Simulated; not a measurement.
HfCo: convergence with ecutrho ratio

Input of the first run (ecutrho ratio 4); the others differ in this setting and in those tied to it:

input.yaml

```yaml
crystal:
  lattice:
    - [1.58300207, -4.69879556, 0.0]
    - [1.58300207, 4.69879556, 0.0]
    - [0.0, 0.0, 4.17999741]
  atoms:
    - { symbol: Hf, position: [0.14051806, 0.85948194, 0.25] }
    - { symbol: Hf, position: [0.85948194, 0.14051806, 0.75] }
    - { symbol: Co, position: [0.41517246, 0.58482754, 0.25], spin: 2.0 }
    - { symbol: Co, position: [0.58482754, 0.41517246, 0.75], spin: 2.0 }
hamiltonian:
  xc: lda
  pseudopotentials: { kind: paw, source: jth, xc_functional: pbe }
magnetization:
  spin_polarized: true
kpoints:
  mp_grid: { grid: [7, 7, 6] }
scf:
  occupations: { method: gaussian, width: 0.05 }
output:
  forces: true
  stress: true
  eigenvalues: true
basis:
  ecutrho_ratio: 4
```

Potentials or basis: JTH PAW.

Command:

```bash
$ dft run input.yaml --threads 2 --pin off --max-ram 5632MiB --backend cpu --events-out ev --progress --plain --runs-dir out
```

The cell comes from a database or a generator and needn't be the stable form of this composition.

Hardware: 2 threads of Arm Neoverse V1, with other jobs on the host.

```
ecutrho ratio  energy less the tightest run, at zero smearing (meV/atom)  SCF cycles  CPU time (s)  peak memory (GiB)
            4                                                       0.00          12           120                1.3
            5                                                       0.00          12           120                1.3
            6                                                       0.00          12           120                1.4
            8                                                       0.00          12           120                1.5
           10                                                       0.00          12           120                1.7
           12                                                       0.00          12           120                1.9
```

Against the tightest run, the energy stays within 1 meV/atom from 4 on. The tightest run that finished is the yardstick and may itself not be fully converged.

Caveat, for the tightest run too: the starting moments collapsed, and a magnetic state may lie lower; the starting moments weren't kept. The run has no spin-orbit coupling, so splittings on Hf are missing.
